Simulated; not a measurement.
# GaAs: a sublattice displacement scan

The task, for GaAs: map the energy as every As atom is pushed off its site.

Computed with an electronic-structure code (DFT PBE, scalar-relativistic, plane waves, PAW, unless a step's input says otherwise).

## Step 1: The starting structure

It takes space group F-43m (No. 216, cubic). Conventional cell: a = 5.654 Å, b = 5.654 Å, c = 5.654 Å, α = 90.00°, β = 90.00°, γ = 90.00°. Ga (site symmetry -43m) has 4 As at 2.45 Å in its first shell of neighbours. As (site symmetry -43m) has 4 Ga at 2.45 Å in its first shell of neighbours.

Coordinates:

```cif
data_structure
_symmetry_space_group_name_H-M 'P 1'
_symmetry_Int_Tables_number 1
_cell_length_a 3.9978
_cell_length_b 3.9978
_cell_length_c 3.9978
_cell_angle_alpha 60.000
_cell_angle_beta 60.000
_cell_angle_gamma 60.000
_cell_volume 45.18
loop_
_atom_site_label
_atom_site_type_symbol
_atom_site_fract_x
_atom_site_fract_y
_atom_site_fract_z
_atom_site_occupancy
Ga1 Ga 0.00000 0.00000 0.00000 1
As1 As 0.75000 0.75000 0.75000 1
```

No relaxation comes first: the listed cell is the starting point.

## Step 2: Zero of energy

Reference values: F = -8639.8378 eV; pressure 3.29 GPa; largest force 0.000 eV/Å; gap on the mesh 0.52 eV. It was computed beforehand with the settings of the runs below.

## Step 3: Setting up a sublattice displacement scan

Every As atom is moved by x along the Cartesian unit vector (0.577, -0.577, -0.577); the cell and all other atoms stay fixed. Forces below are components along that vector, summed over the moved atoms.

## Step 4: Point x = -0.200 Å

input.yaml

```yaml
crystal:
  lattice:
    - [0.0, 2.82685, 2.82685]
    - [2.82685, 0.0, 2.82685]
    - [2.82685, 2.82685, 0.0]
  atoms:
    - { symbol: Ga, position: [0.0, 0.0, 0.0] }
    - { symbol: As, position: [0.8112714084, 0.7295761972, 0.7295761972] }
basis:
  ecutwfc: 420
kpoints:
  mp_grid: { grid: [10, 10, 10] }
hamiltonian:
  xc: pbe
scf:
  occupations: { method: gaussian, width: 0.05 }
output:
  forces: true
  stress: true
  eigenvalues: true
```

The run is started by

```bash
dft run input.yaml --threads 1 --pin off --max-ram 2560MiB --backend cpu --events-out ev --progress --plain --runs-dir out
```

What it wrote, cut to the lines that bear on the results:

```text
Warning: RAYON_NUM_THREADS=1 ignored (pool sized by the plan → 1); use --threads N
[...]
Pseudopotentials: kind: paw
Pseudopotential: Ga, paw, valence charge 13, recommended cutoff 420 eV (normal), Ga.paw
Pseudopotential: As, paw, valence charge 15, recommended cutoff 420 eV (normal), As.paw
Functional definition: PBE
[...]
Crystal: 2 atoms, lattice volume = 45.179 Å³
Basis set: ecut = 420 eV, 893 PW (Γ), exchange–correlation on 54×54×54 points (8 copies of the dense FFT grid, shifted against one another)
Bands: 18, of which v1, the nominal top of the filled ones, is band 14 counted from 1 (13 counted from 0)
Symmetry: 6 space group operations
Space group: R3m (ITA 160), of the structure as read, at distance tolerance 3.6e-5 Å
k-points: 116 of 1000 (time reversal used)
[...]
SCF iter   1: F=—  HF=-8639.688328 eV  |F-HF|=—  |Δ(HF+E_count)|=         —  Δρ=1.74e-3  dr2=2.16e-3  ethr=1.77e-3  ⟨swp⟩=5.8  Hψ=10114  notcnv=0
[...]
SCF iter   6: F=-8639.687241 eV  HF=-8639.687241 eV  |F-HF|=1.11e-8  |Δ(HF+E_count)|=   4.24e-7  Δρ=4.83e-6  dr2=1.17e-8  ethr=3.57e-10  ⟨swp⟩=5.4  Hψ=9406  notcnv=0
[...]
SCF converged after 6 iterations
Free energy (F): -8639.687241 eV
[...]
E sigma→0 (E₀):  -8639.687215 eV
Entropy (-TS):   -0.000051 eV (-0.026 meV/atom)
Fermi energy:    8.706551 eV
[...]
--- Forces (eV/Å), atoms counted from 1 ---
  atom   1  Ga    -0.76234095     0.76234095     0.76234095
  atom   2  As     0.76234648    -0.76234648    -0.76234648
[...]
--- Stress (GPa, compression-positive) ---
        4.186163       2.353046       2.353046
        2.353046       4.186163      -2.353046
        2.353046      -2.353046       4.186163
  P = ⅓ Tr σ = 4.1862 GPa (41.862 kbar)
--- Band table (eV; the first three rows and the last of 116) ---
  k-point 0: bands = ["-26.9740", "-26.9740", "-26.9414", "-26.9414", "-26.9396", "-6.6747", "-6.6747", "-6.6719", "-6.5850", "-6.5850", "-4.5465", "7.8366", "7.8366", "8.6824", "8.7517", "11.6866", "12.1359", "12.1359"]
[...]
```

Run time: 6.7 s. Hardware: 1 thread of Intel Xeon Platinum 8259CL at 2.50GHz (Skylake/Cascade Lake), shared host; peak memory 0.46 GiB.

## Step 5: At x = 0.150 Å

Edit input.yaml of step 4 so:

```diff
@@ -7,3 +7,3 @@
     - { symbol: Ga, position: [0.0, 0.0, 0.0] }
-    - { symbol: As, position: [0.8112714084, 0.7295761972, 0.7295761972] }
+    - { symbol: As, position: [0.7040464437, 0.7653178521, 0.7653178521] }
 basis:
```

The run is started by

```bash
dft run input.yaml --threads 1 --pin off --max-ram 2560MiB --backend cpu --events-out ev --progress --plain --runs-dir out
```

What it wrote, cut to the lines that bear on the results:

```text
[...]
SCF converged after 6 iterations
Free energy (F): -8639.712550 eV
[...]
E sigma→0 (E₀):  -8639.712550 eV
Entropy (-TS):   -0.000000 eV (-0.000 meV/atom)
Fermi energy:    8.568477 eV
[...]
--- Forces (eV/Å), atoms counted from 1 ---
  atom   1  Ga     1.04081437    -1.04081437    -1.04081437
  atom   2  As    -1.04081753     1.04081753     1.04081753
[...]
--- Stress (GPa, compression-positive) ---
        4.092754      -3.069862      -3.069862
       -3.069862       4.092754       3.069862
       -3.069862       3.069862       4.092754
  P = ⅓ Tr σ = 4.0928 GPa (40.928 kbar)
--- Band table (eV; the first three rows and the last of 116) ---
  k-point 0: bands = ["-26.9763", "-26.9596", "-26.9596", "-26.9410", "-26.9410", "-6.6956", "-6.6354", "-6.6354", "-6.5667", "-6.5667", "-4.5473", "7.6269", "8.4343", "8.4343", "8.6964", "11.7361", "11.7361", "12.3663"]
[...]
```

It took 7.5 s on 1 thread of Intel Xeon Platinum 8259CL at 2.50GHz (Skylake/Cascade Lake), shared host; peak memory 0.45 GiB.

## Step 6: x = -0.100 Å

Edit input.yaml of step 5 so:

```diff
@@ -7,3 +7,3 @@
     - { symbol: Ga, position: [0.0, 0.0, 0.0] }
-    - { symbol: As, position: [0.7040464437, 0.7653178521, 0.7653178521] }
+    - { symbol: As, position: [0.7806357042, 0.7397880986, 0.7397880986] }
 basis:
```

The run is started by

```bash
dft run input.yaml --threads 1 --pin off --max-ram 2560MiB --backend cpu --events-out ev --progress --plain --runs-dir out
```

What it wrote, cut to the lines that bear on the results:

```text
[...]
SCF converged after 6 iterations
Free energy (F): -8639.795416 eV
[...]
E sigma→0 (E₀):  -8639.795415 eV
Entropy (-TS):   -0.000001 eV (-0.001 meV/atom)
Fermi energy:    8.600698 eV
[...]
--- Forces (eV/Å), atoms counted from 1 ---
  atom   1  Ga    -0.46130512     0.46130512     0.46130512
  atom   2  As     0.46130956    -0.46130956    -0.46130956
[...]
--- Stress (GPa, compression-positive) ---
        3.538701       1.377291       1.377291
        1.377291       3.538701      -1.377291
        1.377291      -1.377291       3.538701
  P = ⅓ Tr σ = 3.5387 GPa (35.387 kbar)
--- Band table (eV; the first three rows and the last of 116) ---
  k-point 0: bands = ["-26.9624", "-26.9624", "-26.9455", "-26.9429", "-26.9429", "-6.6223", "-6.6223", "-6.6128", "-6.5372", "-6.5372", "-4.5454", "8.0070", "8.0070", "8.5018", "8.6996", "11.7383", "12.0359", "12.0359"]
[...]
```

Run time: 6.5 s. Hardware: 1 thread of Intel Xeon Platinum 8259CL at 2.50GHz (Skylake/Cascade Lake), shared host; peak memory 0.46 GiB.

## Step 7: Point x = 0.050 Å

Edit input.yaml of step 6 so:

```diff
@@ -7,3 +7,3 @@
     - { symbol: Ga, position: [0.0, 0.0, 0.0] }
-    - { symbol: As, position: [0.7806357042, 0.7397880986, 0.7397880986] }
+    - { symbol: As, position: [0.7346821479, 0.7551059507, 0.7551059507] }
 basis:
```

The run is started by

```bash
dft run input.yaml --threads 1 --pin off --max-ram 2560MiB --backend cpu --events-out ev --progress --plain --runs-dir out
```

What it wrote, cut to the lines that bear on the results:

```text
[...]
SCF converged after 6 iterations
Free energy (F): -8639.825286 eV
[...]
E sigma→0 (E₀):  -8639.825286 eV
Fermi energy:    8.485819 eV
[...]
--- Forces (eV/Å), atoms counted from 1 ---
  atom   1  Ga     0.29664387    -0.29664387    -0.29664387
  atom   2  As    -0.29664595     0.29664595     0.29664595
[...]
--- Stress (GPa, compression-positive) ---
        3.363854      -0.872500      -0.872500
       -0.872500       3.363854       0.872500
       -0.872500       0.872500       3.363854
  P = ⅓ Tr σ = 3.3639 GPa (33.639 kbar)
--- Band table (eV; the first three rows and the last of 116) ---
  k-point 0: bands = ["-26.9596", "-26.9530", "-26.9530", "-26.9435", "-26.9435", "-6.6126", "-6.5995", "-6.5995", "-6.5240", "-6.5240", "-4.5452", "8.0024", "8.2693", "8.2693", "8.6984", "11.8622", "11.8622", "12.0529"]
[...]
```

Run time: 7.3 s. Hardware: 1 thread of Intel Xeon Platinum 8259CL at 2.50GHz (Skylake/Cascade Lake), shared host; peak memory 0.46 GiB.

## Step 8: x = 0.200 Å

Edit input.yaml of step 7 so:

```diff
@@ -7,3 +7,3 @@
     - { symbol: Ga, position: [0.0, 0.0, 0.0] }
-    - { symbol: As, position: [0.7346821479, 0.7551059507, 0.7551059507] }
+    - { symbol: As, position: [0.6887285916, 0.7704238028, 0.7704238028] }
 basis:
```

The run is started by

```bash
dft run input.yaml --threads 1 --pin off --max-ram 2560MiB --backend cpu --events-out ev --progress --plain --runs-dir out
```

What it wrote, cut to the lines that bear on the results:

```text
Warning: RAYON_NUM_THREADS=1 ignored (pool sized by the plan → 1); use --threads N
[...]
[... 4 set-up lines as earlier in the session ...]
[...]
Crystal: 2 atoms, lattice volume = 45.179 Å³
Basis set: ecut = 420 eV, 893 PW (Γ), exchange–correlation on 54×54×54 points (8 copies of the dense FFT grid, shifted against one another)
Bands: 18, of which v1, the nominal top of the filled ones, is band 14 counted from 1 (13 counted from 0)
[... 2 set-up lines as earlier in the session ...]
k-points: 116 of 1000 (time reversal used)
[...]
SCF iter   1: F=—  HF=-8639.603931 eV  |F-HF|=—  |Δ(HF+E_count)|=         —  Δρ=1.57e-3  dr2=1.82e-3  ethr=1.77e-3  ⟨swp⟩=5.9  Hψ=10228  notcnv=0
[...]
SCF iter   6: F=-8639.603013 eV  HF=-8639.603013 eV  |F-HF|=6.62e-9  |Δ(HF+E_count)|=   5.48e-7  Δρ=5.75e-6  dr2=2.10e-8  ethr=3.57e-10  ⟨swp⟩=5.4  Hψ=9546  notcnv=0
[...]
SCF converged after 6 iterations
Free energy (F): -8639.603013 eV
[...]
E sigma→0 (E₀):  -8639.603011 eV
Entropy (-TS):   -0.000003 eV (-0.001 meV/atom)
Fermi energy:    8.605533 eV
[...]
--- Forces (eV/Å), atoms counted from 1 ---
  atom   1  Ga     1.49945369    -1.49945369    -1.49945369
  atom   2  As    -1.49945909     1.49945909     1.49945909
[...]
--- Stress (GPa, compression-positive) ---
        4.818865      -4.444408      -4.444408
       -4.444408       4.818865       4.444408
       -4.444408       4.444408       4.818865
  P = ⅓ Tr σ = 4.8189 GPa (48.189 kbar)
--- Band table (eV; the first three rows and the last of 116) ---
  k-point 0: bands = ["-26.9886", "-26.9664", "-26.9664", "-26.9413", "-26.9413", "-6.7669", "-6.6718", "-6.6718", "-6.6055", "-6.6055", "-4.5498", "7.4393", "8.5091", "8.5091", "8.6936", "11.6734", "11.6734", "12.5431"]
[...]
```

Wall time 6.8 s (1 thread of Intel Xeon Platinum 8259CL at 2.50GHz (Skylake/Cascade Lake), shared host); peak memory 0.43 GiB.

## Step 9: x = -0.150 Å

Edit input.yaml of step 8 so:

```diff
@@ -7,3 +7,3 @@
     - { symbol: Ga, position: [0.0, 0.0, 0.0] }
-    - { symbol: As, position: [0.6887285916, 0.7704238028, 0.7704238028] }
+    - { symbol: As, position: [0.7959535563, 0.7346821479, 0.7346821479] }
 basis:
```

The run is started by

```bash
dft run input.yaml --threads 1 --pin off --max-ram 2560MiB --backend cpu --events-out ev --progress --plain --runs-dir out
```

What it wrote, cut to the lines that bear on the results:

```text
Warning: RAYON_NUM_THREADS=1 ignored (pool sized by the plan → 1); use --threads N
[...]
[... 4 set-up lines as earlier in the session ...]
[...]
Crystal: 2 atoms, lattice volume = 45.179 Å³
Basis set: ecut = 420 eV, 893 PW (Γ), exchange–correlation on 54×54×54 points (8 copies of the dense FFT grid, shifted against one another)
Bands: 18, of which v1, the nominal top of the filled ones, is band 14 counted from 1 (13 counted from 0)
[... 2 set-up lines as earlier in the session ...]
k-points: 116 of 1000 (time reversal used)
[...]
SCF iter   1: F=—  HF=-8639.748949 eV  |F-HF|=—  |Δ(HF+E_count)|=         —  Δρ=1.76e-3  dr2=2.28e-3  ethr=1.77e-3  ⟨swp⟩=5.8  Hψ=10120  notcnv=0
[...]
SCF iter   6: F=-8639.747839 eV  HF=-8639.747839 eV  |F-HF|=6.01e-9  |Δ(HF+E_count)|=   4.84e-7  Δρ=4.91e-6  dr2=1.64e-8  ethr=3.57e-10  ⟨swp⟩=5.5  Hψ=9662  notcnv=0
[...]
SCF converged after 6 iterations
Free energy (F): -8639.747839 eV
[...]
E sigma→0 (E₀):  -8639.747824 eV
Entropy (-TS):   -0.000030 eV (-0.015 meV/atom)
Fermi energy:    8.665634 eV
[...]
--- Forces (eV/Å), atoms counted from 1 ---
  atom   1  Ga    -0.63088742     0.63088742     0.63088742
  atom   2  As     0.63089277    -0.63089277    -0.63089277
[...]
--- Stress (GPa, compression-positive) ---
        3.822953       1.905784       1.905784
        1.905784       3.822953      -1.905784
        1.905784      -1.905784       3.822953
  P = ⅓ Tr σ = 3.8230 GPa (38.230 kbar)
--- Band table (eV; the first three rows and the last of 116) ---
  k-point 0: bands = ["-26.9679", "-26.9679", "-26.9422", "-26.9420", "-26.9420", "-6.6457", "-6.6457", "-6.6381", "-6.5582", "-6.5582", "-4.5459", "7.9207", "7.9207", "8.6258", "8.7054", "11.6935", "12.0875", "12.0875"]
[...]
```

Run time: 6.9 s. Hardware: 1 thread of Intel Xeon Platinum 8259CL at 2.50GHz (Skylake/Cascade Lake), shared host; peak memory 0.46 GiB.

## Step 10: At x = 0.100 Å

Edit input.yaml of step 9 so:

```diff
@@ -7,3 +7,3 @@
     - { symbol: Ga, position: [0.0, 0.0, 0.0] }
-    - { symbol: As, position: [0.7959535563, 0.7346821479, 0.7346821479] }
+    - { symbol: As, position: [0.7193642958, 0.7602119014, 0.7602119014] }
 basis:
```

The run is started by

```bash
dft run input.yaml --threads 1 --pin off --max-ram 2560MiB --backend cpu --events-out ev --progress --plain --runs-dir out
```

What it wrote, cut to the lines that bear on the results:

```text
[...]
SCF converged after 6 iterations
Free energy (F): -8639.785010 eV
[...]
E sigma→0 (E₀):  -8639.785010 eV
Fermi energy:    8.528263 eV
[...]
--- Forces (eV/Å), atoms counted from 1 ---
  atom   1  Ga     0.64197551    -0.64197551    -0.64197551
  atom   2  As    -0.64197895     0.64197895     0.64197895
[...]
--- Stress (GPa, compression-positive) ---
        3.621053      -1.888499      -1.888499
       -1.888499       3.621053       1.888499
       -1.888499       1.888499       3.621053
  P = ⅓ Tr σ = 3.6211 GPa (36.211 kbar)
--- Band table (eV; the first three rows and the last of 116) ---
  k-point 0: bands = ["-26.9668", "-26.9550", "-26.9550", "-26.9419", "-26.9419", "-6.6446", "-6.6117", "-6.6117", "-6.5397", "-6.5397", "-4.5459", "7.8158", "8.3538", "8.3538", "8.6979", "11.7996", "11.7996", "12.2019"]
[...]
```

Wall time 6.8 s (1 thread of Intel Xeon Platinum 8259CL at 2.50GHz (Skylake/Cascade Lake), shared host); peak memory 0.45 GiB.

## Step 11: x = -0.050 Å

Edit input.yaml of step 10 so:

```diff
@@ -7,3 +7,3 @@
     - { symbol: Ga, position: [0.0, 0.0, 0.0] }
-    - { symbol: As, position: [0.7193642958, 0.7602119014, 0.7602119014] }
+    - { symbol: As, position: [0.7653178521, 0.7448940493, 0.7448940493] }
 basis:
```

The run is started by

```bash
dft run input.yaml --threads 1 --pin off --max-ram 2560MiB --backend cpu --events-out ev --progress --plain --runs-dir out
```

What it wrote, cut to the lines that bear on the results:

```text
[...]
SCF converged after 6 iterations
Free energy (F): -8639.826583 eV
[...]
E sigma→0 (E₀):  -8639.826583 eV
Fermi energy:    8.524727 eV
[...]
--- Forces (eV/Å), atoms counted from 1 ---
  atom   1  Ga    -0.25167685     0.25167685     0.25167685
  atom   2  As     0.25167926    -0.25167926    -0.25167926
[...]
--- Stress (GPa, compression-positive) ---
        3.353537       0.745807       0.745807
        0.745807       3.353537      -0.745807
        0.745807      -0.745807       3.353537
  P = ⅓ Tr σ = 3.3535 GPa (33.535 kbar)
--- Band table (eV; the first three rows and the last of 116) ---
  k-point 0: bands = ["-26.9575", "-26.9575", "-26.9494", "-26.9438", "-26.9438", "-6.6058", "-6.6058", "-6.5986", "-6.5237", "-6.5237", "-4.5452", "8.0946", "8.0946", "8.3508", "8.6986", "11.8165", "11.9810", "11.9810"]
[...]
```

It took 6.7 s on 1 thread of Intel Xeon Platinum 8259CL at 2.50GHz (Skylake/Cascade Lake), shared host; peak memory 0.43 GiB.

## Step 12: At x = 0.175 Å

Edit input.yaml of step 11 so:

```diff
@@ -7,3 +7,3 @@
     - { symbol: Ga, position: [0.0, 0.0, 0.0] }
-    - { symbol: As, position: [0.7653178521, 0.7448940493, 0.7448940493] }
+    - { symbol: As, position: [0.6963875177, 0.7678708274, 0.7678708274] }
 basis:
@@ -20 +20,5 @@
   eigenvalues: true
+  write_density: true
+  write_potential: true
+  elf: true
+  volumetric_format: npy
```

The run is started by

```bash
dft run input.yaml --threads 1 --pin off --max-ram 2560MiB --backend cpu --events-out ev --progress --plain --runs-dir out
```

What it wrote, cut to the lines that bear on the results:

```text
Warning: RAYON_NUM_THREADS=1 ignored (pool sized by the plan → 1); use --threads N
[...]
[... 4 set-up lines as earlier in the session ...]
[...]
Crystal: 2 atoms, lattice volume = 45.179 Å³
Basis set: ecut = 420 eV, 893 PW (Γ), exchange–correlation on 54×54×54 points (8 copies of the dense FFT grid, shifted against one another)
Bands: 18, of which v1, the nominal top of the filled ones, is band 14 counted from 1 (13 counted from 0)
[... 2 set-up lines as earlier in the session ...]
k-points: 116 of 1000 (time reversal used)
[...]
SCF iter   1: F=—  HF=-8639.663773 eV  |F-HF|=—  |Δ(HF+E_count)|=         —  Δρ=1.65e-3  dr2=2.01e-3  ethr=1.77e-3  ⟨swp⟩=5.9  Hψ=10092  notcnv=0
[...]
SCF iter   6: F=-8639.662745 eV  HF=-8639.662745 eV  |F-HF|=1.29e-8  |Δ(HF+E_count)|=   5.11e-7  Δρ=5.25e-6  dr2=1.59e-8  ethr=3.57e-10  ⟨swp⟩=9.1  Hψ=14722  notcnv=0
[...]
SCF converged after 6 iterations
Free energy (F): -8639.662745 eV
[...]
E sigma→0 (E₀):  -8639.662744 eV
Entropy (-TS):   -0.000001 eV (-0.000 meV/atom)
Fermi energy:    8.587453 eV
[...]
--- Forces (eV/Å), atoms counted from 1 ---
  atom   1  Ga     1.26219670    -1.26219670    -1.26219670
  atom   2  As    -1.26220056     1.26220056     1.26220056
[...]
--- Stress (GPa, compression-positive) ---
        4.421276      -3.730978      -3.730978
       -3.730978       4.421276       3.730978
       -3.730978       3.730978       4.421276
  P = ⅓ Tr σ = 4.4213 GPa (44.213 kbar)
--- Band table (eV; the first three rows and the last of 116) ---
  k-point 0: bands = ["-26.9821", "-26.9627", "-26.9627", "-26.9410", "-26.9410", "-6.7286", "-6.6519", "-6.6519", "-6.5846", "-6.5846", "-4.5484", "7.5327", "8.4725", "8.4725", "8.6952", "11.7046", "11.7046", "12.4533"]
[...]
```

Run time: 9.7 s. Hardware: 1 thread of Intel Xeon Platinum 8259CL at 2.50GHz (Skylake/Cascade Lake), shared host; peak memory 0.46 GiB.

The maps below are laid out on this run's own conventional cell (a, b, c = 3.998, 3.998, 9.792 Å).

Density in a lattice plane of the grid's cell (edges 4.00 and 9.79 Å, at 0.000 of the third edge), which holds Ga and As.

Ten even steps from '0' (0.01 e/Å³) to '9' (52.28 e/Å³):
```
1000000000
0000000000
0000000000
3100000001
5100000001
0000000000
0000000000
0000000000
0000000000
0000000000
0000000000
0000000000
0000000000
0000000000
0000000000
0000000000
0000000000
0000000000
1000000000
9100000001
```
Columns run along the first of these edges and rows up along the second, over one cell in 10 and 20 even steps from the bottom left corner. Atoms in the plane (fractional): Ga at (0.00, 0.00), As at (0.00, 0.77).

ELF in the same plane.

Ten even steps from '0' (0.01) to '9' (0.77):
```
1233111332
6663000366
8985101589
2487313784
2389535983
6798434897
6765323567
2212232212
0001343100
0014676410
0026898620
0037999730
0025777520
0013444310
0001232100
0012444210
2235666532
3357878753
0237888732
6034555430
```
Columns run along the first of these edges and rows up along the second, over one cell in 10 and 20 even steps from the bottom left corner. Atoms in the plane (fractional): Ga at (0.00, 0.00), As at (0.00, 0.77).

Both are smooth fields of the valence electrons: close to the nuclei they are not physical.

The highest ELF values outside the cores: 0.78 on the As–Ga line, 1.2 Å from As.

## Step 13: Results of the scan

Collected from the runs (energy zero: the undisturbed cell):

```csv
x (Å),ΔE (meV/cell),force on the moved atoms (eV/Å),pressure (GPa),gap on the mesh (eV)
-0.200,150.6,1.320,4.2,0.06
-0.150,90.0,1.093,3.8,0.08
-0.100,42.4,0.799,3.5,0.20
-0.050,11.2,0.436,3.4,0.35
0.000,0.0,0.000,3.3,0.52
0.050,12.5,-0.514,3.4,0.43
0.100,52.8,-1.112,3.6,0.34
0.150,125.2,-1.803,4.1,0.26
0.175,175.0,-2.186,4.4,0.22
0.200,234.8,-2.597,4.8,0.18
```

## Step 14: What came out

```
                             quantity       value
force constant along x, over ±0.050 Å  9.50 eV/Å²
```

The restoring force grows by 9.50 eV/Å per Å near the site. The undisturbed cell stays the lowest of the sampled points. The well is lopsided: x = 0.200 Å costs 235 meV against 151 meV on the other side, and the dearer side brings atoms closer together. The gap on the mesh stays between 0.06 and 0.52 eV.
